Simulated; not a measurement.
The system is Li2O.

```xyz
3
Lattice="0.0000 2.3269 2.3269 2.3269 0.0000 2.3269 2.3269 2.3269 0.0000" Properties=species:S:1:pos:R:3 pbc="T T T"
O     0.0000    0.0000    0.0000
Li    1.1634    1.1634    1.1634
Li    3.4903    3.4903    3.4903
```

The cell comes from a database or a generator and needn't be the stable form of this composition.

Base run:

```yaml
Program: an electronic-structure code
Functional: RPBE
Potentials_or_basis: built-in PAW
Cutoff: "420 eV (not typed: the program's choice for these potentials)"
k_mesh: 10 × 10 × 10
Occupations: gaussian, width 0.1 eV
Spin: no spin polarisation
```

Its results: band gap on the k mesh 5.09 eV, indirect (least direct gap 5.20 eV).

Question: The run is repeated on the same cell with these changes: functional from RPBE to PBEsol; occupations from gaussian, width 0.1 eV to fixed. What comes out?

Answer: Band gap on the k mesh 4.79 eV, indirect (least direct gap 5.00 eV).

A k mesh can miss the band edges.

Cost: of two timed runs behind this (inputs of 3 atoms), the shorter needed 0.55 s of wall time and the longer 3.5 s, on 2 threads of Arm Neoverse V1. Among them: RPBE single point, 0.55 s. The hosts were shared, and the program was a development build.
